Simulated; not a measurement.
# ZrS (Fm-3m): further runs, part 2 of 2

The steps go on from the part before.

## (5) Relaxation of cell and atoms, PBEsol

run.py reads:

```python
import json

import ase.io
import numpy as np
import spglib
from ase.calculators.calculator import CalculationFailed, Calculator
from ase.stress import full_3x3_to_voigt_6_stress
from ase.units import GPa
from ase.optimize import FIRE
from ase.filters import UnitCellFilter

import dft as az

class DftCalculator(Calculator):
    implemented_properties = ["energy", "free_energy", "forces", "stress", "magmom"]

    def calculate(self, atoms, properties, system_changes):
        super().calculate(atoms, properties, system_changes)
        structure = atoms.copy()
        structure.set_constraint()
        structure.set_momenta(None)
        structure.set_masses(None)
        outcome = (
            az.Crystal.from_ase(structure)
            .calculation()
            .basis(xc_grid=2)
            .kpoints(9, 9, 9)
            .functional("pbesol")
            .pseudopotentials(kind="nc", accuracy="standard", xc_functional="pbesol")
            .scf(tolerance=2e-10)
            .occupations(method="gaussian", width=0.05)
            .forces()
            .stress()
            .run(threads=2)
        )
        if not outcome.report["converged"]:
            raise CalculationFailed("SCF not converged")
        report = outcome.report
        self.results = {
            "free_energy": report["lagrangian_ev"],
            "energy": report["lagrangian_ev"],
            "forces": np.array(report["forces_ev_ang"]),
            "stress": -GPa * full_3x3_to_voigt_6_stress(report["stress_gpa"]),
            "magmom": report["magnetization_mub"],
        }

np.set_printoptions(precision=5, suppress=True, linewidth=110)
atoms = ase.io.read("ZrS.cif")
cell, frac, numbers = spglib.find_primitive((atoms.cell[:], atoms.get_scaled_positions(), atoms.numbers), symprec=1e-5)
atoms = ase.Atoms(numbers, cell=cell, scaled_positions=frac, pbc=True)
atoms.calc = DftCalculator()
FIRE(UnitCellFilter(atoms)).run(fmax=0.02, steps=30)
print(f"final energy {atoms.get_potential_energy():.6f} eV, volume {atoms.get_volume() / len(atoms):.4f} A^3/atom")
print("stress (GPa)", atoms.get_stress() / GPa)
print("cell (A)", atoms.cell[:], "scaled positions", atoms.get_scaled_positions(wrap=False), sep="\n")
```

ZrS.cif reads:

```cif
data_ZrS
_cell_length_a 5.25000000
_cell_length_b 5.25000000
_cell_length_c 5.25000000
_cell_angle_alpha 90.00000000
_cell_angle_beta 90.00000000
_cell_angle_gamma 90.00000000
_space_group_name_H-M_alt 'Fm-3m'
_space_group_name_Hall '-F 4 2 3'
_space_group_IT_number 225
loop_
_space_group_symop_operation_xyz
'x,y,z'
'-x,-y,-z'
'-y,x,z'
'y,-x,-z'
'-x,-y,z'
'x,y,-z'
'y,-x,z'
'-y,x,-z'
'x,-y,-z'
'-x,y,z'
'-y,-x,-z'
'y,x,z'
'-x,y,-z'
'x,-y,z'
'y,x,-z'
'-y,-x,z'
'z,x,y'
'-z,-x,-y'
'z,-y,x'
'-z,y,-x'
'z,-x,-y'
'-z,x,y'
'z,y,-x'
'-z,-y,x'
'-z,x,-y'
'z,-x,y'
'-z,-y,-x'
'z,y,x'
'-z,-x,y'
'z,x,-y'
'-z,y,x'
'z,-y,-x'
'y,z,x'
'-y,-z,-x'
'x,z,-y'
'-x,-z,y'
'-y,z,-x'
'y,-z,x'
'-x,z,y'
'x,-z,-y'
'-y,-z,x'
'y,z,-x'
'-x,-z,-y'
'x,z,y'
'y,-z,-x'
'-y,z,x'
'x,-z,y'
'-x,z,-y'
'x,y+1/2,z+1/2'
'-x,-y+1/2,-z+1/2'
'-y,x+1/2,z+1/2'
'y,-x+1/2,-z+1/2'
[... 63 lines left out ...]
'-z+1/2,y,-x+1/2'
'z+1/2,-x,-y+1/2'
'-z+1/2,x,y+1/2'
'z+1/2,y,-x+1/2'
'-z+1/2,-y,x+1/2'
'-z+1/2,x,-y+1/2'
'z+1/2,-x,y+1/2'
'-z+1/2,-y,-x+1/2'
'z+1/2,y,x+1/2'
'-z+1/2,-x,y+1/2'
'z+1/2,x,-y+1/2'
'-z+1/2,y,x+1/2'
'z+1/2,-y,-x+1/2'
'y+1/2,z,x+1/2'
'-y+1/2,-z,-x+1/2'
'x+1/2,z,-y+1/2'
'-x+1/2,-z,y+1/2'
'-y+1/2,z,-x+1/2'
'y+1/2,-z,x+1/2'
'-x+1/2,z,y+1/2'
'x+1/2,-z,-y+1/2'
'-y+1/2,-z,x+1/2'
'y+1/2,z,-x+1/2'
'-x+1/2,-z,-y+1/2'
'x+1/2,z,y+1/2'
'y+1/2,-z,-x+1/2'
'-y+1/2,z,x+1/2'
'x+1/2,-z,y+1/2'
'-x+1/2,z,-y+1/2'
'x+1/2,y+1/2,z'
'-x+1/2,-y+1/2,-z'
'-y+1/2,x+1/2,z'
'y+1/2,-x+1/2,-z'
'-x+1/2,-y+1/2,z'
'x+1/2,y+1/2,-z'
'y+1/2,-x+1/2,z'
'-y+1/2,x+1/2,-z'
'x+1/2,-y+1/2,-z'
'-x+1/2,y+1/2,z'
'-y+1/2,-x+1/2,-z'
'y+1/2,x+1/2,z'
'-x+1/2,y+1/2,-z'
'x+1/2,-y+1/2,z'
'y+1/2,x+1/2,-z'
'-y+1/2,-x+1/2,z'
'z+1/2,x+1/2,y'
'-z+1/2,-x+1/2,-y'
'z+1/2,-y+1/2,x'
'-z+1/2,y+1/2,-x'
'z+1/2,-x+1/2,-y'
'-z+1/2,x+1/2,y'
'z+1/2,y+1/2,-x'
'-z+1/2,-y+1/2,x'
'-z+1/2,x+1/2,-y'
'z+1/2,-x+1/2,y'
'-z+1/2,-y+1/2,-x'
'z+1/2,y+1/2,x'
'-z+1/2,-x+1/2,y'
'z+1/2,x+1/2,-y'
'-z+1/2,y+1/2,x'
'z+1/2,-y+1/2,-x'
'y+1/2,z+1/2,x'
'-y+1/2,-z+1/2,-x'
'x+1/2,z+1/2,-y'
'-x+1/2,-z+1/2,y'
'-y+1/2,z+1/2,-x'
'y+1/2,-z+1/2,x'
'-x+1/2,z+1/2,y'
'x+1/2,-z+1/2,-y'
'-y+1/2,-z+1/2,x'
'y+1/2,z+1/2,-x'
'-x+1/2,-z+1/2,-y'
'x+1/2,z+1/2,y'
'y+1/2,-z+1/2,-x'
'-y+1/2,z+1/2,x'
'x+1/2,-z+1/2,y'
'-x+1/2,z+1/2,-y'
loop_
_atom_site_label
_atom_site_type_symbol
_atom_site_symmetry_multiplicity
_atom_site_Wyckoff_symbol
_atom_site_fract_x
_atom_site_fract_y
_atom_site_fract_z
_atom_site_occupancy
Zr1 Zr 4 a 0.0000000000 0.0000000000 0.0000000000 1
S1 S 4 b 0.5000000000 0.0000000000 0.0000000000 1
```

Potentials or basis: PseudoDojo PBEsol.

Started as:

```
$ python run.py
```

What it wrote:

```text
DeckWarning: basis.ecutwfc = 897.975746 eV, auto-derived from the records' recommended cutoffs: set by Zr (normal level)
PlacementWarning: RAYON_NUM_THREADS=2 ignored (pool sized by the plan → 2); use plan(threads=…)
      Step          Energy          fmax
FIRE:    0    -1679.621803        0.722711
FIRE:    1    -1679.635814        0.568855
FIRE:    2    -1679.652296        0.278539
FIRE:    3    -1679.656573        0.102264
FIRE:    4    -1679.656649        0.095808
FIRE:    5    -1679.656780        0.083326
FIRE:    6    -1679.656937        0.065650
FIRE:    7    -1679.657081        0.043948
FIRE:    8    -1679.657172        0.019604
final energy -1679.657172 eV, volume 17.2192 A^3/atom
stress (GPa) [-0.17944 -0.17944 -0.17944  0.       0.       0.     ]
cell (A)
[[-0.       2.58229  2.58229]
 [ 2.58229  0.       2.58229]
 [ 2.58229  2.58229 -0.     ]]
scaled positions
[[-0.   0.   0. ]
 [ 0.5  0.5  0.5]]
```

engine_input.yaml:

```text
crystal:
  lattice:
    - [0.0, 2.625, 2.625]
    - [2.625, 0.0, 2.625]
    - [2.625, 2.625, 0.0]
  atoms:
    - { symbol: Zr, position: [0.0, 0.0, 0.0] }
    - { symbol: S, position: [0.5, 0.5, 0.5] }
basis:
  xc_grid: 2
kpoints:
  mp_grid:
    grid: [9, 9, 9]
hamiltonian:
  xc: pbesol
  pseudopotentials:
    kind: nc
    accuracy: standard
    xc_functional: pbesol
scf:
  convergence:
    dr2_threshold: 2.0e-10
  occupations:
    method: gaussian
    width: 0.05
output:
  forces: true
  stress: true
```

Wall time 10 s (2 threads of Intel Xeon Platinum 8488C (Sapphire Rapids), shared host); peak memory 0.47 GiB.

What came out:

- Free energy: -1679.6572 eV
- Relaxed volume: 17.22 Å³/atom
- Relaxed cell: a = 3.652 Å, b = 3.652 Å, c = 3.652 Å, α = 60.00°, β = 60.00°, γ = 60.00°
- Space group after relaxing (to 0.05 Å): Fm-3m (No. 225)
- Energy gained by relaxing: 17.7 meV/atom
- Ionic steps: 9
- Pressure after relaxing: 0.2 GPa

Step by step:
```
step  energy change (eV)  largest force (eV/Å)  pressure (GPa)  volume (Å³)
   1              0.0000                0.0000           -6.40        36.18
   2             -0.0140                0.0000           -5.08        35.79
   3             -0.0305                0.0000           -2.52        35.09
   4             -0.0348                0.0000            0.94        34.27
   5             -0.0348                0.0000            0.88        34.28
   6             -0.0350                0.0000            0.76        34.30
   7             -0.0351                0.0000            0.60        34.34
   8             -0.0353                0.0000            0.40        34.39
   9             -0.0354                0.0000            0.18        34.44
```

Final structure:
```yaml
crystal:
  lattice:
    - [0.00000, 2.58229, 2.58229]
    - [2.58229, 0.00000, 2.58229]
    - [2.58229, 2.58229, 0.00000]
  atoms:
    - { symbol: Zr, position: [0.00000, 0.00000, 0.00000] }
    - { symbol: S, position: [0.50000, 0.50000, 0.50000] }
```

## (6) The runs side by side

```tsv
task	level	potentials or basis	U	cell	smearing	driver	hubbard projectors	double counting	optimizer	fmax	gap on the mesh (eV)	pressure (GPa)
single point	PBEsol+D3(BJ)+ATM+U	PseudoDojo PBEsol	Zr d U = 6.2 eV	as given	cold 0.01 eV	chain	ortho-atomic	amf	-	-	none	-8.6
single point	PBEsol+D3(BJ)-ATM+U	PseudoDojo standard (PBEsol files)	Zr d U = 6.2 eV	as given	cold 0.01 eV	-	ortho-atomic	amf	-	-	none	-8.6
relaxation of cell and atoms	PBEsol	PseudoDojo PBEsol	-	relaxed	gaussian 0.05 eV	calculator	-	-	FIRE	0.02	-	0.2
```

Alike in all rows: no spin polarisation; k mesh 9 × 9 × 9; cutoff (eV) 898.

Caveats: U without spin polarisation on a metal has little footing (some runs); pairwise dispersion overbinds metals, which lowers pressure and volume (some runs).

Absolute energies hang on the potentials; compare differences alone.
